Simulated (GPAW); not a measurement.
# Se (P3_121) in GPAW: further runs

The runs below take Se through electron localisation function, single point, relaxation of cell and atoms, with LDA, PBE, PBEsol.

Program: GPAW 26.7.0. These are calculated values, not measurements. Logs are shortened: lines on timing, memory, paths and dates and some standing lists are left out, and cuts for length are marked. The log counts tension as positive stress, the text compression.

### 1 The crystal as given

The structure is trigonal, space group P3_121 (No. 152). Conventional cell: a = 4.366 Å, b = 4.366 Å, c = 4.954 Å, α = 90.00°, β = 90.00°, γ = 120.00°. Se (site symmetry 2) has 2 Se at 2.37 Å as nearest neighbours.

### 2 Electron localisation function, LDA (cell strained at random at fixed volume)

run.py reads:

```python
from ase.dft.bandgap import bandgap
from ase.io import read, write
from ase.units import Bohr, GPa
from gpaw import GPAW, PW
from gpaw.elf import elf_from_dft_calculation

atoms = read('Se.xyz')

calc = GPAW(mode=PW(600),
            xc='LDA',
            kpts={'size': (7, 7, 6), 'gamma': True},
            occupations={'name': 'fermi-dirac', 'width': 0.1},
            nbands=19,
            convergence={'density': 1e-05, 'energy': 1e-05},
            maxiter=150,
            txt='gpaw.txt')
atoms.calc = calc
energy = atoms.get_potential_energy()
forces = atoms.get_forces()
stress = atoms.get_stress()
calc.write('gs.gpw')
write('result.traj', atoms)
print(f'Energy: {energy:.6f} eV')
print('Forces (eV/A):')
print(forces.round(4))
print('Stress (GPa):', (stress / GPa).round(3))
print('Fermi level:', round(calc.get_fermi_level(), 4), 'eV')
print(f'Gap: {bandgap(calc)[0]:.4f} eV, direct: {bandgap(calc, direct=True)[0]:.4f} eV')

# fields on the real-space grid
write('density.cube', atoms, data=calc.get_pseudo_density() * Bohr**3)
write('potential.cube', atoms, data=calc.get_electrostatic_potential())
write('elf.cube', atoms, data=elf_from_dft_calculation(calc).data)
```

Se.xyz reads:

```xyz
3
Lattice="4.3527750000 -0.0282980000 0.0070720000 -2.2008950000 3.8311620000 -0.0131980000 0.0080230000 -0.0126580000 4.9225600000" Properties=species:S:1:pos:R:3 pbc="T T T"
Se     1.6668462480      2.9456984544     -0.0047451996
Se    -0.4907330663      0.8551052481      3.2787318376
Se     0.9837898183     -0.0105977025      1.6424473620
```

Potentials or basis: the program's PAW data sets (release 1.2.1) made for this functional, pw.

Launch:

```sh
OMP_NUM_THREADS=1 python run.py
```

gpaw.txt:

```text
__  _  _
 | _ |_)|_||  |
 |__||  | ||/\| - 26.7.0

Input parameters:
  mode=PW(ecut=600.0),
  convergence={'density': 1e-05, 'energy': 1e-05},
  kpts=MonkhorstPack(size=(7, 7, 6), gamma=True),
  maxiter=150,
  nbands=19,
  occupations=Occupations(name='fermi-dirac', width=0.1),
  xc=XC(name='LDA')

Diagonalizing LCAO Hamiltonian
Converting LCAO to pw mode

        Se

           Se
              Se

Atoms  # Å, Bohr magnetons
|   | symbol |         x |         y |         z |    initial magnetic moments |
|---|--------|-----------|-----------|-----------|-----------------------------|
| 0 |     Se |  1.666846 |  2.945698 | -0.004745 | ( 0.0000,  0.0000,  0.0000) |
| 1 |     Se | -0.490733 |  0.855105 |  3.278732 | ( 0.0000,  0.0000,  0.0000) |
| 2 |     Se |  0.983790 | -0.010598 |  1.642447 | ( 0.0000,  0.0000,  0.0000) |

Unit cell  # Å
| periodic |         x |         y |         z |  lengths |     angles |
|----------|-----------|-----------|-----------|----------|------------|
|      yes |  4.352775 | -0.028298 |  0.007072 | 4.352873 |  90.345416 |
|      yes | -2.200895 |  3.831162 | -0.013198 | 4.418361 |  89.812575 |
|      yes |  0.008023 | -0.012658 |  4.922560 | 4.922583 | 120.248769 |

Number of symmetries: 1
Symmetry operations  # r_c * U_cc + t_c -> r_c
|   | kind |            matrix            |
|---|------|------------------------------|
| 0 |  E   |  1, 0, 0,  0, 1, 0,  0, 0, 1 |

BZ-sampling:
  Number of BZ points: 294
  Number of IBZ points: 148

  Monkhorst-Pack size: [7, 7, 6]
  Monkhorst-Pack shift: [0.0, 0.0, 0.08333333333333333]

K-points  # in reciprocal-cell coordinates
|     |                                coordinates |     weight |
|-----|--------------------------------------------|------------|
|   0 | (  0.00000000,   0.00000000,   0.00000000) | 0.00340136 |
|   1 | (  0.00000000,   0.00000000,   0.16666667) | 0.00680272 |
|   2 | (  0.00000000,   0.00000000,   0.33333333) | 0.00680272 |
|   3 | (  0.00000000,   0.00000000,   0.50000000) | 0.00340136 |
|   4 | (  0.00000000,   0.14285714,  -0.33333333) | 0.00680272 |
|   5 | (  0.00000000,   0.14285714,  -0.16666667) | 0.00680272 |
|   6 | (  0.00000000,   0.14285714,   0.00000000) | 0.00680272 |
|   7 | (  0.00000000,   0.14285714,   0.16666667) | 0.00680272 |
|   8 | (  0.00000000,   0.14285714,   0.33333333) | 0.00680272 |
|   9 | (  0.00000000,   0.14285714,   0.50000000) | 0.00680272 |
| ... |                                            |            |
| 147 | (  0.42857143,   0.42857143,   0.50000000) | 0.00680272 |

Plane wave coefficients: 2756
Cutoff: 600.0 eV

Spin-components: 1 (collinear spins)
Bands:           19
Projectors:      15
Spin-degeneracy: 2
Datatype:        complex128

Parallelization:
  kpt:    1
  domain: 1
  band:   1

Density:
  Valence electrons: 18.0
  Components: 1
  Grid points: [25 25 28]
  Charge: 0.0  # |e|

Potential:
  Grid points: [25 25 28]

species:
  Se:
    name:    Selenium
    Z:       34.0
    valence: 6
    core:    28
    charge:  0.0  # [|e|]
    compensation charges:
      type: gauss
      rc: 0.27  # [Å]
      lmax: 2
    cutoffs:
      filter: 1.77  # [Å]
      core: 2.67  # [Å]
    projectors
    | kind |    occ | energy [eV] | rcut [Å] |
    |------|--------|-------------|----------|
    |   4s |  2.000 |     -17.472 |    0.847 |
    |   4p |  4.000 |      -6.656 |    1.005 |
    |    s |        |       9.739 |    0.847 |
    |    p |        |      20.555 |    1.005 |
    |    d |        |       0.000 |    0.847 |

    Using partial waves for Se as LCAO basis

Reference energy: -198051.520922  # eV

eigensolver:
  PPCG
  Converge bands: occupied
  niter=2

density mixing:
  MSR1-Mixer
  Pratt-step length: 0.05
  Maximum mixing coefficient: 0.75
  Old densities: 10
  SVD Regularization: 0.005
  Good broyden scale: 1.0
  Trust region scale: 1.0
  Backstep threshold: 4.0
  History deletion threshold: 6.0
  Fourier metric: weight=20.0, sigma=0.015

occupation numbers:
  Fermi-Dirac:
    width: 0.1000  # eV

poisson solver:
  ecut: 4800.0  # eV

xc functional:
  name: None

convergence criteria:
- Maximum integral of absolute [dens]ity change: 1e-05 electrons / valence electron
- Maximum [total energy] change in last 3 cyles: 1e-05 eV / valence electron
- Maximum integral of absolute [eigenst]ate change: 4e-08 eV^2 / valence electron
maximum number of iterations: 150

SCF iterations
|iter     | |      energy | eigst |  dens |
|---------|-|-------------|-------|-------|
|iter:   1| |  -12.420492 | -0.33 |       |
|iter:   2| |  -12.414777 | -2.23 | -1.13 |
|iter:   3| |  -12.312462 | -2.72 | -1.16 |
|iter:   4| |  -12.306458 | -3.60 | -1.74 |
|iter:   5| |  -12.306451 | -4.72 | -2.60 |
|iter:   6| |  -12.306462c| -5.55 | -3.00 |
|iter:   7| |  -12.306459c| -6.36 | -3.51 |
|iter:   8| |  -12.306459c| -7.15 | -4.00 |
|iter:   9| |  -12.306459c| -7.57c| -4.85 |
|iter:  10| |  -12.306459c| -8.06c| -5.27c|

Converged in 10 steps
Energy contributions relative to reference atoms: (reference = -198051.520922)

Energy contributions:
  Kinetic:          16.492898
  Coulomb:         -16.537317
  Zero:              0.024501
  External:          0.000000
  Xc:              -12.286290
  Entropy:          -0.000503
  Spinorbit:         0.000000
  ----------------------------
  Free energy:     -12.306711
  Extrapolated:    -12.306459

dipole moment: (-7.975073, -13.998757, -18.161860)  # |e|*Ang

Fermi level: 4.735
Eigenvalues  # (at kpt = [0.000, 0.000, 0.000])
| band index |      eig [eV] | occ [0-2] |
|------------|---------------|-----------|
|          0 |       -11.729 |     2.000 |
|          1 |        -7.624 |     2.000 |
|          2 |        -7.552 |     2.000 |
|          3 |         0.299 |     2.000 |
|          4 |         0.324 |     2.000 |
|          5 |         0.370 |     2.000 |
[... 9 lines left out ...]
|         15 |        12.535 |     0.000 |
|         16 |        12.722 |     0.000 |
|        ... |               |           |
|         18 |        12.931 |     0.000 |

Gap: 0.994 eV
Transition (v -> c):
  (s=0, k=147, n=8, [0.43, 0.43, 0.50]) -> (s=0, k=3, n=9, [0.00, 0.00, 0.50])
Direct/indirect transitions are different
Direct gap: 1.431 eV
Transition at: (s=0, k=63, n=8, [0.14, 0.43, 0.50])

Forces  # eV/Ang
|        x |        y |        z |
|----------|----------|----------|
| -0.18750 | -0.17661 | -0.10936 |  # Se   0
| -0.13156 |  0.14405 |  0.08837 |  # Se   1
|  0.31905 |  0.03248 |  0.02101 |  # Se   2

Stress tensor  # eV/Ang^3
|         x |         y |         z |
|-----------|-----------|-----------|
|  0.008290 | -0.000729 | -0.000729 |
| -0.000729 |  0.011745 | -0.003103 |
| -0.000729 | -0.003103 | -0.000979 |

# Writing to gs.gpw (mode='')
```

Wall time 1.8 min (1 thread of Arm Neoverse V1, shared host); peak memory 0.34 GiB.

Results:

- Free energy: -12.3067 eV
- Pressure: -1.0 GPa
- Largest force: 0.321 eV/Å
- Band gap on the k mesh: 0.99 eV, indirect (least direct gap 1.43 eV)

Forces in eV/Å, atoms in the order of the input:
```
Se  -0.187 -0.177 -0.109
Se  -0.132  0.144  0.088
Se   0.319  0.032  0.021
```

Stress tensor (GPa, compression positive):
```
-1.33  0.12  0.12
 0.12 -1.88  0.50
 0.12  0.50  0.16
```

Caveat: an odd mesh through Γ misses points on the zone boundary, where band edges often lie.

### 3 Single point, PBE

run.py reads:

```python
from ase.dft.bandgap import bandgap
from ase.io import read, write
from ase.units import GPa
from gpaw import GPAW, PW

atoms = read('POSCAR')

calc = GPAW(mode=PW(600),
            xc='PBE',
            kpts={'size': (7, 7, 6), 'gamma': True},
            occupations={'name': 'methfessel-paxton', 'order': 0, 'width': 0.011},
            nbands=19,
            convergence={'density': 1e-05, 'energy': 1e-05},
            maxiter=150,
            txt='gpaw.txt')
atoms.calc = calc
energy = atoms.get_potential_energy()
forces = atoms.get_forces()
stress = atoms.get_stress()
calc.write('gs.gpw')
write('result.traj', atoms)
print(f'Energy: {energy:.6f} eV')
print('Forces (eV/A):')
print(forces.round(4))
print('Stress (GPa):', (stress / GPa).round(3))
print('Fermi level:', round(calc.get_fermi_level(), 4), 'eV')
print(f'Gap: {bandgap(calc)[0]:.4f} eV, direct: {bandgap(calc, direct=True)[0]:.4f} eV')
```

POSCAR reads:

```
Se
1.0
    4.3662000000      0.0000000000      0.0000000000
   -2.1831000000      3.7812401180      0.0000000000
    0.0000000000      0.0000000000      4.9536000000
Se
3
Direct
    0.7746000000      0.7746000000      0.0000000000
    0.0000000000      0.2254000000      0.6666666667
    0.2254000000      0.0000000000      0.3333333333
```

Potentials or basis: GPAW PAW data sets (gpaw-data 1.2.1), pw.

Launch:

```sh
OMP_NUM_THREADS=1 python run.py
```

gpaw.txt:

```text
__  _  _
 | _ |_)|_||  |
 |__||  | ||/\| - 26.7.0

Input parameters:
  mode=PW(ecut=600.0),
  convergence={'density': 1e-05, 'energy': 1e-05},
  kpts=MonkhorstPack(size=(7, 7, 6), gamma=True),
  maxiter=150,
  nbands=19,
  occupations=Occupations(name='methfessel-paxton', order=0, width=0.011),
  xc=XC(name='PBE')

Diagonalizing LCAO Hamiltonian
Converting LCAO to pw mode

       Se

           Se
              Se

Atoms  # Å, Bohr magnetons
|   | symbol |         x |        y |        z |    initial magnetic moments |
|---|--------|-----------|----------|----------|-----------------------------|
| 0 |     Se |  1.691029 | 2.928949 | 0.000000 | ( 0.0000,  0.0000,  0.0000) |
| 1 |     Se | -0.492071 | 0.852292 | 3.302400 | ( 0.0000,  0.0000,  0.0000) |
| 2 |     Se |  0.984141 | 0.000000 | 1.651200 | ( 0.0000,  0.0000,  0.0000) |

Unit cell  # Å
| periodic |         x |        y |        z |  lengths |     angles |
|----------|-----------|----------|----------|----------|------------|
|      yes |  4.366200 | 0.000000 | 0.000000 | 4.366200 |  90.000000 |
|      yes | -2.183100 | 3.781240 | 0.000000 | 4.366200 |  90.000000 |
|      yes |  0.000000 | 0.000000 | 4.953600 | 4.953600 | 120.000000 |

Number of symmetries: 2
Symmetry operations  # r_c * U_cc + t_c -> r_c
|   | kind |            matrix            |
|---|------|------------------------------|
| 0 |  E   |  1, 0, 0,  0, 1, 0,  0, 0, 1 |
| 1 |  C2  |  0, 1, 0,  1, 0, 0,  0, 0,-1 |

BZ-sampling:
  Number of BZ points: 294
  Number of IBZ points: 88

  Monkhorst-Pack size: [7, 7, 6]
  Monkhorst-Pack shift: [0.0, 0.0, 0.08333333333333333]

[... 99 lines left out ...]

SCF iterations
|iter     | |      energy | eigst |  dens |
|---------|-|-------------|-------|-------|
|iter:   1| |  -10.497211 | -0.33 |       |
|iter:   2| |  -10.496087 | -2.26 | -1.12 |
|iter:   3| |  -10.431223 | -2.76 | -1.14 |
|iter:   4| |  -10.428203 | -3.55 | -1.69 |
|iter:   5| |  -10.428359 | -4.74 | -2.58 |
|iter:   6| |  -10.428406 | -5.81 | -2.99 |
|iter:   7| |  -10.428408c| -6.86 | -3.69 |
|iter:   8| |  -10.428408c| -7.70c| -4.04 |
|iter:   9| |  -10.428408c| -8.13c| -4.75 |
|iter:  10| |  -10.428408c| -8.36c| -5.13c|

Converged in 10 steps
Energy contributions relative to reference atoms: (reference = -198310.596392)

Energy contributions:
  Kinetic:          19.758511
  Coulomb:         -19.263246
  Zero:             -0.021594
  External:          0.000000
  Xc:              -10.902079
  Entropy:           0.000000
  Spinorbit:         0.000000
  ----------------------------
  Free energy:     -10.428408
  Extrapolated:    -10.428408

dipole moment: (-8.038328, -13.922793, -18.239505)  # |e|*Ang

Fermi level: 5.300
Eigenvalues  # (at kpt = [0.000, 0.000, 0.000])
| band index |      eig [eV] | occ [0-2] |
|------------|---------------|-----------|
|          0 |       -11.373 |     2.000 |
|          1 |        -7.250 |     2.000 |
|          2 |        -7.250 |     2.000 |
|          3 |         0.637 |     2.000 |
|          4 |         0.637 |     2.000 |
|          5 |         0.716 |     2.000 |
[... 9 lines left out ...]
|         15 |        12.895 |     0.000 |
|         16 |        13.192 |     0.000 |
|        ... |               |           |
|         18 |        13.247 |     0.000 |

Gap: 1.212 eV
Transition (v -> c):
  (s=0, k=77, n=8, [0.43, 0.14, 0.50]) -> (s=0, k=3, n=9, [0.00, 0.00, 0.50])
Direct/indirect transitions are different
Direct gap: 1.469 eV
Transition at: (s=0, k=77, n=8, [0.43, 0.14, 0.50])

Forces  # eV/Ang
|        x |        y |        z |
|----------|----------|----------|
| -0.20997 | -0.36369 |  0.00000 |  # Se   0
| -0.20996 |  0.36367 |  0.00002 |  # Se   1
|  0.41993 |  0.00000 | -0.00002 |  # Se   2

Stress tensor  # eV/Ang^3
|         x |         y |         z |
|-----------|-----------|-----------|
| -0.013808 |  0.000000 |  0.000000 |
|  0.000000 | -0.013808 | -0.000000 |
|  0.000000 | -0.000000 | -0.025035 |

# Writing to gs.gpw (mode='')
```

stdout:

```text
Energy: -10.428408 eV
Forces (eV/A):
[[-0.21   -0.3637  0.    ]
 [-0.21    0.3637  0.    ]
 [ 0.4199  0.     -0.    ]]
Stress (GPa): [-2.212 -2.212 -4.011 -0.     0.     0.   ]
Fermi level: 5.3 eV
Gap: 1.2122 eV, direct: 1.4692 eV
```

Run time: 61 s. Hardware: 1 thread of Arm Neoverse V1, shared host; peak memory 0.26 GiB.

Results:

* Free energy: -10.4284 eV
* Pressure: 2.8 GPa
* Largest force: 0.420 eV/Å
* Band gap on the k mesh: 1.21 eV, indirect (least direct gap 1.47 eV)

Forces on the atoms (eV/Å):
```
Se  -0.210 -0.364  0.000
Se  -0.210  0.364  0.000
Se   0.420  0.000  0.000
```

Stress tensor (GPa, compression positive):
```
2.21 0.00 0.00
0.00 2.21 0.00
0.00 0.00 4.01
```

Caveat: an odd mesh through Γ misses points on the zone boundary, where band edges often lie.

### 4 Relaxation of cell and atoms, PBE

run.py reads:

```python
from ase import Atoms
from ase.filters import FrechetCellFilter
from ase.io import write
from ase.optimize import BFGS
from gpaw import GPAW, PW

atoms = Atoms(['Se', 'Se', 'Se'],
              cell=[[4.3662, 0.0, 0.0],
                    [-2.1831, 3.781240118, 0.0],
                    [0.0, 0.0, 4.9536]],
              scaled_positions=[[0.7746, 0.7746, 0.0],
                                [0.0, 0.2254, 0.6666666667],
                                [0.2254, 0.0, 0.3333333333]],
              pbc=True)

calc = GPAW(mode=PW(600),
            xc='PBE',
            kpts={'size': (7, 7, 6), 'gamma': True},
            occupations={'name': 'fermi-dirac', 'width': 0.05},
            nbands=19,
            convergence={'density': 1e-05, 'forces': 0.0001},
            maxiter=150,
            txt='gpaw.txt')
atoms.calc = calc
opt = BFGS(FrechetCellFilter(atoms), trajectory='relax.traj', logfile='-')
done = opt.run(fmax=0.01, steps=40)
calc.write('gs.gpw')
write('result.traj', atoms)
print('Converged:', done)
print('Cell:', atoms.cell.cellpar().round(4))
print('Volume:', round(atoms.get_volume(), 4))
print(atoms.get_scaled_positions().round(5))
```

Launch:

```sh
OMP_NUM_THREADS=1 python run.py
```

Wall time 16 min (1 thread of Arm Neoverse V1, shared host); peak memory 0.52 GiB.

The run converged. Its results:

```yaml
Free_energy: -10.4669 eV
Relaxed_volume: 29.65 Å³/atom
Relaxed_cell: a = 4.512 Å, b = 4.512 Å, c = 5.046 Å, α = 90.00°, β = 90.00°, γ = 120.00°
Space_group_after_relaxing_to_0.05_Å: P3_121 (No. 152)
Energy_gained_by_relaxing: 12.8 meV/atom
Ionic_steps: 16
Pressure_after_relaxing: 0.0 GPa
Band_gap_on_the_k_mesh: 1.18 eV, indirect (least direct gap 1.40 eV)
```

The path:
| step | energy change (eV) | largest force (eV/Å) | pressure (GPa) | volume (Å³) |
| --- | --- | --- | --- | --- |
| 1 | 0.0000 | 0.4200 | 2.81 | 81.78 |
| 2 | -0.0153 | 0.2499 | 2.01 | 82.34 |
| 3 | -0.0293 | 0.0644 | 0.46 | 83.61 |
| 4 | -0.0300 | 0.0897 | 0.30 | 83.83 |
| 5 | -0.0322 | 0.1258 | -0.05 | 84.54 |
| 6 | -0.0342 | 0.1127 | -0.21 | 85.27 |
| 7 | -0.0355 | 0.0526 | -0.13 | 85.76 |
| 8 | -0.0358 | 0.0122 | 0.02 | 85.76 |
| 9 | -0.0359 | 0.0002 | 0.08 | 85.71 |
| 10 | -0.0359 | 0.0084 | 0.14 | 85.69 |
| 11 | -0.0362 | 0.0221 | 0.22 | 85.76 |
| 12 | -0.0366 | 0.0371 | 0.30 | 86.09 |
| 13 | -0.0373 | 0.0441 | 0.32 | 86.89 |
| 14 | -0.0381 | 0.0311 | 0.21 | 88.02 |
| 15 | -0.0385 | 0.0094 | 0.07 | 88.80 |
| 16 | -0.0385 | 0.0010 | 0.01 | 88.95 |

Final structure:
```yaml
crystal:
  lattice:
    - [4.51180, -0.00001, 0.00000]
    - [-2.25590, 3.90733, 0.00000]
    - [0.00000, 0.00000, 5.04582]
  atoms:
    - { symbol: Se, position: [0.78047, 0.78047, 0.00000] }
    - { symbol: Se, position: [0.00000, 0.21953, 0.66666] }
    - { symbol: Se, position: [0.21953, 0.00000, 0.33334] }
```

Levels at points of the mesh, in eV from the valence-band top:
| k point | band 6 | band 7 | band 8 | band 9 | band 10 | band 11 | band 12 | band 13 |
| --- | --- | --- | --- | --- | --- | --- | --- | --- |
| (0.00, 0.00, 0.00) | -3.42 | -1.83 | -1.83 | -0.29 | 1.93 | 1.93 | 2.30 | 5.94 |
| (0.00, 0.00, 0.50) | -3.20 | -1.31 | -1.31 | -0.94 | 1.35 | 1.38 | 1.38 | 6.54 |

Caveat: the real-space grid changes only in steps as the cell moves; an odd mesh through Γ misses points on the zone boundary, where band edges often lie. PBE usually gives volumes a little too large and moduli too small.

(Continued in part 2 of 2.)
